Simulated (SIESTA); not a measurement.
## TlCl under changes of volume

One of the cells (28.179 Å³/atom); the others are scaled copies at fixed shape and fractional positions:

```
Tl Cl
1.0
     3.83400    0.00000    0.00000
     0.00000    3.83400    0.00000
     0.00000    0.00000    3.83400
Tl Cl
1 1
Direct
  0.00000 0.00000 0.00000
  0.50000 0.50000 0.50000
```

```yaml
Program: SIESTA 5.4.2
Functional: PBE
Potentials_or_basis: PseudoDojo 0.4 standard (PBE files)
Basis: TZDP (energy shift 0.002 Ry; radii capped at 9.5 bohr)
Grid_cutoff: 800 Ry
Energy_shift: 0.002 Ry
k_mesh: 7 × 7 × 7
Occupations: fermi-dirac, width 0.05 eV
Spin: no spin polarisation
```

```csv
volume (Å³/atom),energy over the lowest point (meV/atom),pressure (GPa),gap on the mesh (eV)
26.488,29.14,3.4,2.46
27.052,18.62,2.6,2.49
27.615,10.74,1.9,2.52
28.179,5.19,1.3,2.55
28.743,1.72,0.7,2.57
29.306,?,?,?
29.870,0.00,-0.2,2.62
```

What does the run at 29.306 Å³/atom give?

Energy over the lowest point 0.06 meV/atom; pressure 0.2 GPa; gap on the mesh 2.59 eV.

Worked out: A Birch-Murnaghan fit of order 3 (a polynomial in V^(-2/3)) to the other rows has its minimum at 29.61 Å³/atom with B0 = V·E''(V) = 22 GPa and B' = 5.6. It gives 0.05 meV/atom at 29.306 Å³/atom, against the run's 0.06, and -dE/dV = 0.2 GPa, against 0.2. A straight line through the other rows of the gap, of slope 1.33 eV per unit of ln V (its deformation potential), gives 2.60 eV, against the run's 2.59.

Energies are extrapolated to zero smearing.

Caveats: semicore shells carry a single zeta, which can move pressures by several GPa and volumes by a few percent; spin-orbit coupling is left out, which as a rule narrows the gap of such compounds by several tenths of an eV; an odd mesh through Γ misses points on the zone boundary, where band edges often lie; the basis of atomic orbitals isn't converged, which shifts pressures, moduli and gaps.

Run times: 7 timed runs behind this (PBE single point; inputs of 2 atoms) took 1.9 to 2.5 min of wall time each (median 2.3 min), on one thread of Arm Neoverse V1. Launch command of the longest: `siesta TlCl.fdf > TlCl.out 2>&1`. The hosts were shared, so the times are rough.
